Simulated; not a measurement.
# TaRu: straining the crystal, a shear that moves c along a

The task here is to estimate one member of a computed series from the others.

Program: an electronic-structure code. Level of theory: DFT r2SCAN, scalar-relativistic, plane waves, PAW. These are calculated values, not measurements.

1 further run of the same task is left out (set aside as unsound or not needed).

**Starting point**

It takes space group P4/mmm (No. 123, tetragonal). The conventional cell has a = 3.043 Å, b = 3.043 Å, c = 3.394 Å, α = 90.00°, β = 90.00°, γ = 90.00°. Around Ta (site symmetry 4/mmm) lie 8 Ru at 2.74 Å and 4 Ta at 3.04 Å. Ru (site symmetry 4/mmm) has 8 Ta at 2.74 Å and 4 Ru at 3.04 Å in its first shell of neighbours.

Structure file:

```cif
data_structure
_symmetry_space_group_name_H-M 'P 1'
_symmetry_Int_Tables_number 1
_cell_length_a 3.0434
_cell_length_b 3.0434
_cell_length_c 3.3936
_cell_angle_alpha 90.000
_cell_angle_beta 90.000
_cell_angle_gamma 90.000
_cell_volume 31.43
loop_
_atom_site_label
_atom_site_type_symbol
_atom_site_fract_x
_atom_site_fract_y
_atom_site_fract_z
_atom_site_occupancy
Ta1 Ta 0.50000 0.50000 0.50000 1
Ru1 Ru 0.00000 0.00000 0.00000 1
```

It is the result of an earlier relaxation at this level (volume 15.72 Å³/atom; gap on the mesh: none (metal)).

The unstrained cell was computed beforehand with the same settings: E(σ→0) = -15835.7298 eV for 2 atoms, gap none (metal).

Set-up of the first run:

The input, input.yaml:

```yaml
crystal:
  lattice:
    - [3.0433954986, 0.0, 0.0]
    - [0.0, 3.0433954986, 0.0]
    - [0.0509040425, 0.0, 3.3936028353]
  atoms:
    - { symbol: Ta, position: [0.5, 0.5, 0.5] }
    - { symbol: Ru, position: [0.0, 0.0, 0.0] }
basis:
  ecutwfc: 500
kpoints:
  mp_grid: { grid: [18, 18, 16] }
hamiltonian:
  xc: r2scan
scf:
  occupations: { method: gaussian, width: 0.1 }
output:
  forces: true
  stress: true
  eigenvalues: true
  write_density: true
  write_potential: true
  elf: true
  volumetric_format: npy
```

On the command line:

```bash
dft run input.yaml --threads 1 --pin off --max-ram 2560MiB --backend cpu --events-out ev --progress --plain --runs-dir out
```

Steps of the session up to this table: At +1.5 %; Strain +3.0 %; Strain +4.5 %; Strain +6.0 %; Strain +9.0 %.

One of the session's tables, all rows but one given; the rest of the session is left out.

It belongs to the step «Energy and stress against strain (a metal throughout)». Lengths are those of the vectors of the cell that was run; stresses in GPa:

| strain (%) | ΔE (meV/atom) |
| --- | --- |
| +0.0 | 0.0 |
| +1.5 | 0.8 |
| +3.0 | ? |
| +4.5 | 7.1 |
| +6.0 | 12.5 |
| +9.0 | 28.8 |

**Question.** Estimate the row for strain (%) = +3.0.

Worked estimate for «ΔE (meV/atom)». A straight line through the neighbours (1.5, 0.8) and (4.5, 7.1) gives 0.8 + (7.1 − 0.8) × (3.0 − 1.5) / (4.5 − 1.5) = 4.0; a parabola fitted to 4 rows on both sides gives 3.2.

The run gave: ΔE (meV/atom): 3.2. In «ΔE (meV/atom)» the line misses by +0.8 and the parabola by 0.0.

ΔE is over the unstrained cell. Stress in GPa, positive in compression, on the Cartesian axes of the input. 

Wall time of the runs with 2 atoms in the input: r2SCAN cell relaxation, 2.9 min; r2SCAN single point (6 runs), 42 s to 4.5 min each. They ran on one thread of various Arm Neoverse and Intel Xeon processors. Each time covers all that its run computed. The hosts were shared with other jobs. The program was a development build.
